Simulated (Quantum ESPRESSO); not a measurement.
# HgSe (F-43m) in Quantum ESPRESSO: notebook

The runs below take HgSe through band structure, single point, equation of state, with PBE, PBE+D3(BJ).

Program: Quantum ESPRESSO 7.5. These are calculated values, not measurements. Logs are shortened: lines on timing, memory, paths and dates and some standing lists are left out, and cuts for length are marked.

**Experimental background.**

From “The pseudo-binary mercury chalcogenide alloy HgSe0.7S0.3 at high pressure: a mechanism of the zinc blende/cinnabar reconstructive phase transition”, 2002, arxiv:cond-mat/0209548, for a bulk crystal of HgSe: bulk modulus 51.6 ± 0.2 GPa.

The runs below are set against these values where they give the same quantity.

### 1 Starting point

Symmetry: F-43m, No. 216, cubic system. The conventional cell has a = 6.078 Å, b = 6.078 Å, c = 6.078 Å, α = 90.00°, β = 90.00°, γ = 90.00°. Around Hg (site symmetry -43m) lie 4 Se at 2.63 Å. Around Se (site symmetry -43m) lie 4 Hg at 2.63 Å.

### 2 Band structure, PBE

File pw.in:

```
&CONTROL
  calculation = 'scf'
  prefix = 'pwscf'
  outdir = './tmp'
  pseudo_dir = './pseudo'
  tprnfor = .true.
  tstress = .true.
  disk_io = 'low'
/
&SYSTEM
  ibrav = 0
  nat = 2
  ntyp = 2
  ecutwfc = 86
  nbnd = 26
  occupations = 'smearing'
  smearing = 'fd'
  degauss = 0.00367493
/
&ELECTRONS
  conv_thr = 4d-10
  electron_maxstep = 120
  mixing_beta = 0.5
/
ATOMIC_SPECIES
Hg   200.5920 Hg.upf
Se    78.9710 Se.upf
CELL_PARAMETERS bohr
   0.0000000000    5.7428776927    5.7428776927
   5.7428776927    0.0000000000    5.7428776927
   5.7428776927    5.7428776927    0.0000000000
ATOMIC_POSITIONS bohr
Hg     0.0000000000    0.0000000000    0.0000000000
Se     8.6143165391    8.6143165391    8.6143165391
K_POINTS automatic
8 8 8 0 0 0
```

File bands.in:

```
&CONTROL
  calculation = 'bands'
  prefix = 'pwscf'
  outdir = './tmp'
  pseudo_dir = './pseudo'
  disk_io = 'low'
  verbosity = 'high'
/
&SYSTEM
  ibrav = 0
  nat = 2
  ntyp = 2
  ecutwfc = 86
  nbnd = 26
  occupations = 'smearing'
  smearing = 'fd'
  degauss = 0.00367493
/
&ELECTRONS
  conv_thr = 1d-08
  electron_maxstep = 120
  mixing_beta = 0.5
  diago_full_acc = .true.
/
ATOMIC_SPECIES
Hg   200.5920 Hg.upf
Se    78.9710 Se.upf
CELL_PARAMETERS bohr
   0.0000000000    5.7428776927    5.7428776927
   5.7428776927    0.0000000000    5.7428776927
   5.7428776927    5.7428776927    0.0000000000
ATOMIC_POSITIONS bohr
Hg     0.0000000000    0.0000000000    0.0000000000
Se     8.6143165391    8.6143165391    8.6143165391
K_POINTS crystal
60
 0.0000000000  0.0000000000  0.0000000000 1
 0.0625000000  0.0000000000  0.0625000000 1
 0.1250000000  0.0000000000  0.1250000000 1
 0.1875000000  0.0000000000  0.1875000000 1
 0.2500000000  0.0000000000  0.2500000000 1
 0.3125000000  0.0000000000  0.3125000000 1
 0.3750000000  0.0000000000  0.3750000000 1
 0.4375000000  0.0000000000  0.4375000000 1
 0.5000000000  0.0000000000  0.5000000000 1
 0.5000000000  0.0625000000  0.5625000000 1
 0.5000000000  0.1250000000  0.6250000000 1
 0.5000000000  0.1875000000  0.6875000000 1
 0.5000000000  0.2500000000  0.7500000000 1
 0.4375000000  0.3125000000  0.7500000000 1
 0.3750000000  0.3750000000  0.7500000000 1
 0.3375000000  0.3375000000  0.6750000000 1
 0.3000000000  0.3000000000  0.6000000000 1
 0.2625000000  0.2625000000  0.5250000000 1
 0.2250000000  0.2250000000  0.4500000000 1
 0.1875000000  0.1875000000  0.3750000000 1
 0.1500000000  0.1500000000  0.3000000000 1
 0.1125000000  0.1125000000  0.2250000000 1
 0.0750000000  0.0750000000  0.1500000000 1
 0.0375000000  0.0375000000  0.0750000000 1
 0.0000000000  0.0000000000  0.0000000000 1
 0.0625000000  0.0625000000  0.0625000000 1
 0.1250000000  0.1250000000  0.1250000000 1
 0.1875000000  0.1875000000  0.1875000000 1
 0.2500000000  0.2500000000  0.2500000000 1
 0.3125000000  0.3125000000  0.3125000000 1
 0.3750000000  0.3750000000  0.3750000000 1
 0.4375000000  0.4375000000  0.4375000000 1
 0.5000000000  0.5000000000  0.5000000000 1
 0.5250000000  0.4500000000  0.5250000000 1
 0.5500000000  0.4000000000  0.5500000000 1
 0.5750000000  0.3500000000  0.5750000000 1
 0.6000000000  0.3000000000  0.6000000000 1
 0.6250000000  0.2500000000  0.6250000000 1
 0.5833333333  0.2500000000  0.6666666667 1
 0.5416666667  0.2500000000  0.7083333333 1
 0.5000000000  0.2500000000  0.7500000000 1
 0.5000000000  0.2857142857  0.7142857143 1
 0.5000000000  0.3214285714  0.6785714286 1
 0.5000000000  0.3571428571  0.6428571429 1
 0.5000000000  0.3928571429  0.6071428571 1
 0.5000000000  0.4285714286  0.5714285714 1
 0.5000000000  0.4642857143  0.5357142857 1
 0.5000000000  0.5000000000  0.5000000000 1
 0.4821428571  0.4821428571  0.5357142857 1
 0.4642857143  0.4642857143  0.5714285714 1
 0.4464285714  0.4464285714  0.6071428571 1
 0.4285714286  0.4285714286  0.6428571429 1
 0.4107142857  0.4107142857  0.6785714286 1
 0.3928571429  0.3928571429  0.7142857143 1
 0.3750000000  0.3750000000  0.7500000000 1
 0.6250000000  0.2500000000  0.6250000000 1
 0.5937500000  0.1875000000  0.5937500000 1
 0.5625000000  0.1250000000  0.5625000000 1
 0.5312500000  0.0625000000  0.5312500000 1
 0.5000000000  0.0000000000  0.5000000000 1
```

Potentials or basis: PseudoDojo 0.4.1 SR PBE standard.

Launch:

```
$ OMP_NUM_THREADS=1 pw.x -in pw.in > pw.out
$ OMP_NUM_THREADS=1 pw.x -in bands.in > bands.out
```

pw.out:

```text
This program is part of the open-source Quantum ESPRESSO suite
     for quantum simulation of materials; please cite
[... 9 lines left out ...]
     --------------------
     sticks:   dense  smooth     PW     G-vecs:    dense   smooth      PW
     Sum        1555    1555    451                40821    40821    6375

     Using Slab Decomposition

     bravais-lattice index     =            0
     lattice parameter (alat)  =       8.1217  a.u.
     unit-cell volume          =     378.8076 (a.u.)^3
     number of atoms/cell      =            2
     number of atomic types    =            2
     number of electrons       =        36.00
     number of Kohn-Sham states=           26
     kinetic-energy cutoff     =      86.0000  Ry
     charge density cutoff     =     344.0000  Ry
     scf convergence threshold =      4.0E-10
     mixing beta               =       0.5000
     number of iterations used =            8  plain     mixing
     Exchange-correlation= PBE
                           (   1   4   3   4   0   0   0)

     celldm(1)=   8.121656  celldm(2)=   0.000000  celldm(3)=   0.000000
     celldm(4)=   0.000000  celldm(5)=   0.000000  celldm(6)=   0.000000

     crystal axes: (cart. coord. in units of alat)
               a(1) = (   0.000000   0.707107   0.707107 )
               a(2) = (   0.707107   0.000000   0.707107 )
               a(3) = (   0.707107   0.707107   0.000000 )

     reciprocal axes: (cart. coord. in units 2 pi/alat)
               b(1) = ( -0.707107  0.707107  0.707107 )
               b(2) = (  0.707107 -0.707107  0.707107 )
               b(3) = (  0.707107  0.707107 -0.707107 )

     PseudoPot. # 1 for Hg read from file:
     Hg.upf
     Pseudo is Norm-conserving + core correction, Zval = 20.0
     Generated using ONCVPSP code by D. R. Hamann
     Using radial grid of 1262 points,  7 beta functions with:
                l(1) =   0
                l(2) =   0
                l(3) =   1
                l(4) =   1
                l(5) =   2
                l(6) =   2
                l(7) =   3

     PseudoPot. # 2 for Se read from file:
     Se.upf
     Pseudo is Norm-conserving + core correction, Zval = 16.0
     Generated using ONCVPSP code by D. R. Hamann
     Using radial grid of 1214 points,  6 beta functions with:
                l(1) =   0
                l(2) =   0
                l(3) =   1
                l(4) =   1
                l(5) =   2
                l(6) =   2

     atomic species   valence    mass     pseudopotential
     Hg               20.00   200.59200     Hg( 1.00)
     Se               16.00    78.97100     Se( 1.00)

     24 Sym. Ops. (no inversion) found

   Cartesian axes

     site n.     atom                  positions (alat units)
         1        Hg     tau(   1) = (   0.0000000   0.0000000   0.0000000  )
         2        Se     tau(   2) = (   1.0606602   1.0606602   1.0606602  )

     number of k points=    29  Fermi-Dirac smearing, width (Ry)=  0.0037
                       cart. coord. in units 2pi/alat
        k(    1) = (   0.0000000   0.0000000   0.0000000), wk =   0.0039062
        k(    2) = (   0.0883883   0.0883883  -0.0883883), wk =   0.0312500
        k(    3) = (   0.1767767   0.1767767  -0.1767767), wk =   0.0312500
        k(    4) = (   0.2651650   0.2651650  -0.2651650), wk =   0.0312500
        k(    5) = (  -0.3535534  -0.3535534   0.3535534), wk =   0.0156250
        k(    6) = (   0.1767767   0.0000000   0.0000000), wk =   0.0234375
[... 21 lines left out ...]
        k(   28) = (  -0.7071068   0.1767767  -0.0000000), wk =   0.0468750
        k(   29) = (  -0.7071068   0.3535534   0.0000000), wk =   0.0234375

     Dense  grid:    40821 G-vectors     FFT dimensions: (  48,  48,  48)

     Initial potential from superposition of free atoms

     starting charge      35.9999, renormalised to      36.0000
     Starting wfcs are   19 randomized atomic wfcs +    7 random wfcs

     Self-consistent Calculation

     iteration #  1     ecut=    86.00 Ry     beta= 0.50
[... 49 lines left out ...]
   -38.4244  -4.0268   2.0094   2.1921   2.1921   2.6635   2.7743   5.9477
     7.8772   7.8772  11.4172  12.7491  16.3921  16.3921  17.0566  20.6035
    21.6479  23.0738
[... 17 lines left out ...]
  -105.5445 -53.8836 -53.8835 -53.8834 -38.4285 -38.4283 -38.4283 -38.4244
   -38.4244  -3.7681   2.1910   2.2787   2.6626   2.7382   3.0503   4.0002
     6.4741   7.7211  11.8670  14.3143  16.1515  16.4140  18.5374  19.9132
    21.6292  23.1128

          k = 0.0000-0.3536 0.3536 (  5090 PWs)   bands (ev):

  -105.5445 -53.8836 -53.8834 -53.8833 -38.4284 -38.4283 -38.4283 -38.4244
   -38.4244  -3.8616   2.1790   2.1986   2.5039   2.6973   2.8158   4.7127
     6.7287   8.1630  11.6451  14.6936  15.1019  15.9215  18.9224  20.1838
    21.6334  21.9896

          k = 0.5303-0.0000 0.0000 (  5093 PWs)   bands (ev):

  -105.5445 -53.8836 -53.8834 -53.8834 -38.4285 -38.4283 -38.4283 -38.4245
   -38.4244  -3.7941   2.0961   2.3866   2.3866   2.7955   2.8146   4.7476
     7.1297   7.1297  11.9150  12.2622  17.0983  17.9453  17.9453  20.6913
    23.0761  23.5689

          k =-0.0884-0.6187 0.6187 (  5107 PWs)   bands (ev):

  -105.5445 -53.8836 -53.8834 -53.8834 -38.4285 -38.4283 -38.4283 -38.4245
   -38.4244  -3.7200   2.1547   2.4308   2.4602   2.8125   3.0404   4.1870
     6.6798   7.0164  12.0140  12.6383  17.0281  18.0984  18.6015  21.1215
    22.1332  22.5292

          k = 0.0000-0.5303 0.5303 (  5108 PWs)   bands (ev):

  -105.5445 -53.8836 -53.8835 -53.8834 -38.4285 -38.4283 -38.4283 -38.4244
   -38.4244  -3.7098   2.2000   2.3886   2.5599   2.7723   3.2479   3.8796
     6.2465   7.2545  12.0774  13.6289  17.1010  17.3698  17.5621  20.5865
    22.6269  23.4031

          k =-0.7071 0.0000 0.0000 (  5104 PWs)   bands (ev):

  -105.5445 -53.8837 -53.8834 -53.8834 -38.4285 -38.4283 -38.4283 -38.4245
   -38.4244  -3.6950   2.1258   2.4803   2.4803   2.8315   3.0889   4.0454
     6.8326   6.8326  11.9298  12.1451  17.5950  19.0046  19.0046  20.7342
    22.1698  22.1698

          k = 0.3536 0.1768 0.0000 (  5104 PWs)   bands (ev):

  -105.5445 -53.8835 -53.8834 -53.8833 -38.4284 -38.4283 -38.4283 -38.4244
   -38.4244  -3.9785   2.0855   2.1781   2.2501   2.6889   2.7762   5.4862
     7.4454   8.1709  11.4243  13.5458  15.3924  16.2321  18.1206  20.5407
    21.2508  22.0055
[... 24 lines left out ...]
  -105.5445 -53.8836 -53.8835 -53.8834 -38.4285 -38.4283 -38.4283 -38.4244
   -38.4244  -3.7201   2.2274   2.3452   2.5776   2.7434   3.1925   3.9658
     6.3917   7.0991  12.3798  13.8405  15.7145  17.3395  18.4712  21.0356
    21.8866  22.9172

          k = 0.0000-0.3536 0.5303 (  5124 PWs)   bands (ev):

  -105.5445 -53.8836 -53.8835 -53.8834 -38.4285 -38.4284 -38.4283 -38.4244
   -38.4244  -3.7445   2.2333   2.2930   2.6384   2.7118   3.0748   4.0951
     6.3220   7.3864  12.3186  14.4054  15.0758  17.4840  18.1310  20.2339
    22.4837  23.1685

          k =-0.7071 0.1768-0.0000 (  5090 PWs)   bands (ev):

  -105.5445 -53.8836 -53.8835 -53.8834 -38.4285 -38.4283 -38.4283 -38.4244
   -38.4244  -3.6955   2.1953   2.4181   2.5127   2.7900   3.2174   3.9425
     6.6068   6.7719  12.3167  12.8707  17.1168  17.1924  19.1947  21.3408
    21.8571  22.0816

          k =-0.7071 0.3536 0.0000 (  5124 PWs)   bands (ev):

  -105.5445 -53.8836 -53.8835 -53.8834 -38.4285 -38.4284 -38.4283 -38.4244
   -38.4244  -3.6960   2.2637   2.3701   2.6359   2.6633   3.3381   3.8348
     6.3927   6.7181  12.7612  14.2786  15.2383  16.6131  19.3666  21.5248
    21.6342  22.1778

     the Fermi energy is     9.1954 ev

!    total energy              =    -575.73910113 Ry
     estimated scf accuracy    <          4.0E-11 Ry
     smearing contrib. (-TS)   =      -0.00004423 Ry
     internal energy E=F+TS    =    -575.73905690 Ry

     The total energy is F=E-TS. E is the sum of the following terms:
     one-electron contribution =    -342.25542649 Ry
     hartree contribution      =     176.72979835 Ry
     xc contribution           =    -103.66776213 Ry
     ewald contribution        =    -306.54566664 Ry

     convergence has been achieved in   9 iterations

     Forces acting on atoms (cartesian axes, Ry/au):

     atom    1 type  1   force =     0.00000000    0.00000000    0.00000000
     atom    2 type  2   force =     0.00000000   -0.00000000    0.00000000

     Total force =     0.000000     Total SCF correction =     0.000000

     Computing stress (Cartesian axis) and pressure

          total   stress  (Ry/bohr**3)                   (kbar)     P=       46.29
   0.00031471   0.00000000  -0.00000000           46.29        0.00       -0.00
  -0.00000000   0.00031471   0.00000000           -0.00       46.29        0.00
   0.00000000   0.00000000   0.00031471            0.00        0.00       46.29

=------------------------------------------------------------------------------=
   JOB DONE.
=------------------------------------------------------------------------------=
```

Run time: 2.3 min. Hardware: 1 thread of Arm Neoverse V1, shared host; peak memory 0.16 GiB.

Results:

```yaml
Free_energy: -7833.3295 eV
Pressure: 4.6 GPa
Band_gap_on_the_k_mesh: none (metal or under the smearing width)
```

Levels at the corners of the path, in eV from the Fermi level:
```csv
point,band 14,band 15,band 16,band 17,band 18,band 19,band 20,band 21,band 22,band 23
Γ,-6.48,-6.48,-0.99,-0.06,-0.06,-0.06,5.44,5.44,5.44,8.47
X,-6.36,-6.11,-5.15,-2.36,-2.36,2.73,2.95,8.40,9.81,9.81
W,-6.53,-5.86,-5.36,-2.80,-2.48,3.57,5.08,6.04,7.42,10.17
K,-6.42,-5.95,-5.32,-2.95,-1.94,2.88,4.43,7.91,8.17,8.37
Γ,-6.48,-6.48,-0.99,-0.06,-0.06,-0.06,5.44,5.44,5.44,8.47
L,-6.43,-6.15,-5.58,-1.03,-1.03,1.06,6.21,6.21,6.94,9.17
U,-6.42,-5.95,-5.32,-2.95,-1.94,2.88,4.43,7.91,8.17,8.37
W,-6.53,-5.86,-5.36,-2.80,-2.48,3.57,5.08,6.04,7.42,10.17
L,-6.43,-6.15,-5.58,-1.03,-1.03,1.06,6.21,6.21,6.94,9.17
K,-6.42,-5.95,-5.32,-2.95,-1.94,2.88,4.43,7.91,8.17,8.37
U,-6.42,-5.95,-5.32,-2.95,-1.94,2.88,4.43,7.91,8.17,8.37
X,-6.36,-6.11,-5.15,-2.36,-2.36,2.73,2.95,8.40,9.81,9.81
```

Caveat: spin-orbit coupling is left out, which moves the levels of the heavy elements.

### 3 Single point, PBE+D3(BJ), 26.38 Å³/atom

File pw.in:

```
&CONTROL
  calculation = 'scf'
  prefix = 'pwscf'
  outdir = './tmp'
  pseudo_dir = './pseudo'
  tprnfor = .true.
  tstress = .true.
  disk_io = 'nowf'
/
&SYSTEM
  ibrav = 0
  nat = 2
  ntyp = 2
  ecutwfc = 86
  nbnd = 26
  occupations = 'smearing'
  smearing = 'fd'
  degauss = 0.00367493
  vdw_corr = 'grimme-d3'
  dftd3_version = 4
/
&ELECTRONS
  conv_thr = 4d-10
  electron_maxstep = 120
  mixing_beta = 0.5
/
ATOMIC_SPECIES
Hg   200.5920 Hg.upf
Se    78.9710 Se.upf
CELL_PARAMETERS angstrom
   0.0000000000    2.9769621844    2.9769621844
   2.9769621844    0.0000000000    2.9769621844
   2.9769621844    2.9769621844    0.0000000000
ATOMIC_POSITIONS crystal
Hg     0.0000000000    0.0000000000    0.0000000000
Se     0.7500000000    0.7500000000    0.7500000000
K_POINTS automatic
8 8 8 0 0 0
```

Potentials or basis: PseudoDojo 0.4.1 SR PBE standard.

Launch:

```
$ OMP_NUM_THREADS=1 pw.x -in pw.in > pw.out
```

Wall time 55 s (1 thread of Arm Neoverse V1, shared host); peak memory 0.15 GiB.

The run converged. Its results:

| Item | Value |
| --- | --- |
| Free energy | -7833.8617 eV |
| Pressure | 7.1 GPa |
| Band gap on the k mesh | none (metal or under the smearing width) |

Caveat: pairwise dispersion overbinds metals, which lowers pressure and volume.

[end of part 1 of 2]
